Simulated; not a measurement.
**One atom moved over a plane in NbH**

These are results of an electronic-structure code, DFT PBE, scalar-relativistic, plane waves, PAW, not measurements. The runs took a 420 eV cutoff, a Γ-centred 20×20×20 mesh and Gaussian smearing (0.15 eV). No spin polarisation. Energies are free energies at this smearing, counted from the undisturbed cell; pressure is positive in compression.

Zero of the scan (as given, not relaxed at this level; it stands at -2.0 GPa, and it needn't be the usual structure):

```
Nb H
1.0
    -1.60696    1.60696    1.98430
     1.60696   -1.60696    1.98430
     1.60696    1.60696   -1.98430
Nb H
1 1
Direct
  0.00000 0.00000 0.00000
  0.50000 0.50000 0.00000
```

Atom 1 (Nb) is moved by p along (0.707, 0.707, 0.000) and q along (0.000, 0.000, 1.000) (Å), all else fixed. Points are written (p, q).

Energy above the undisturbed cell in eV/cell (a dash: not computed):

```
 p \ q  -0.450  -0.225  0.000  0.225  0.450
-0.450    0.80       ?   0.13      ?   0.80
-0.225    1.01    0.22   0.01   0.22   1.01
 0.000       ?    0.24   0.00   0.24      ?
 0.225    1.01    0.22   0.01   0.22   1.01
 0.450    0.80       ?   0.13      ?   0.80
```

(1) Fill in the withheld energies.

## Answers

(1) (-0.450, -0.225): 0.26; (-0.450, 0.225): 0.26; (0.000, -0.450): 1.13; (0.000, 0.450): 1.13; (0.450, -0.225): 0.26; (0.450, 0.225): 0.26.

Run times: 9 of the runs behind this (PBE single point; inputs of 2 atoms) needed 3.9 to 21 s of wall time each (median 11 s), on one thread (processor not recorded). Launch command: `dft run input.yaml --threads 1 --pin off --max-ram 1228MiB --backend cpu --events-out ev --progress --plain --runs-dir out`. The program was a development build.
